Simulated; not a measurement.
Clean, relaxed (001) surface of Al2Ru, space group Fddd (No. 70) (top face towards +c; atoms held fixed, by place in the list: 1, 2, 3):

```xyz
9
Lattice="4.6716 0.0000 0.0000 -2.2688 4.0837 0.0000 0.0000 0.0000 21.4177" Properties=species:S:1:pos:R:3 pbc="T T T"
Al    0.0147    2.7401    8.5000
Al    2.3881    1.3436    8.5000
Ru    0.0000    0.0000    8.5000
Al    1.2605    3.3967   10.7185
Al    1.1423    0.6870   10.7185
Ru   -1.1344    2.0418   10.7036
Al    3.5172    0.7132   13.0008
Al   -1.1144    3.3705   13.0008
Ru    1.2014    2.0418   12.8410
```

All numbers below come from DFT PBE, scalar-relativistic, plane waves, PAW. Cutoff 420 eV; k points 7×7×1 on the computed 9-atom cell (Γ-centred); Gaussian smearing, width 0.05 eV; no spin polarisation. A dipole correction removes the field between periodic images along c.

F₂ is adsorbed on the top face, one adsorbate per 19.1 Å², and relaxed from 3 starting sites (fractions of a and b). E_ads counts from the clean slab and the free adsorbate (spin-polarised where it has unpaired electrons); negative means bound. Heights count from the highest slab atom after relaxation. Δφ is the top face's. Δp counts per cell along +c. Bonded neighbours lie within 1.25 times the sum of covalent radii (1.35 for H) and, on that scale, within 12 % of the closest. With the adsorbate the cell is lengthened along c to keep the vacuum.

```csv
start,ends at,E_ads (eV),height (Å),shortest contact,Δφ (eV),Δp (e·Å),whole?
"top (Al) at (0.84, 0.17)","(0.67, 0.32), 1 bonded neighbour (Al), largest slab move 1.5 Å",-6.75,0.19,F–Al 1.66 Å,+2.11,-0.223,"no, it splits"
"hollow (Al-Ru-Al) at (0.50, 0.83)","(0.52, 0.93), 2 bonded neighbours (Al)",-6.97,1.18,F–Al 1.88 Å,+0.55,-0.049,"no, it splits"
"bridge (Al-Ru) at (0.33, 0.66)","(0.16, 0.53), 3 bonded neighbours (Al and Ru)",-6.98,1.25,F–Al 1.86 Å,+0.57,-0.049,"no, it splits"
```

Among the sites tried, the lowest end comes from the bridge (Al-Ru) at (0.33, 0.66) start; the hollow (Al-Ru-Al) at (0.50, 0.83) start ended within 0.02 eV of it, though not always at the same place; other sites may lie lower.

Each end is the local minimum or symmetric point that its start leads to. Where slab atoms move by over 1 Å the face has restacked or been rebuilt, which that row's energy includes. The slab is only 4.4 Å thick, so the energies aren't converged with thickness.

For at least one of the starts the bottom face's work function also shifts by over 0.1 eV: the slab is too thin to screen the adsorbate, so the work functions aren't converged with thickness.

Spin polarisation was left out, and a magnetic state may lie lower.

Cost: 4 runs of about 3.3 core-hours in all, on Intel Xeon Processor @ 2.50GHz (Skylake/Cascade Lake) (shared hosts).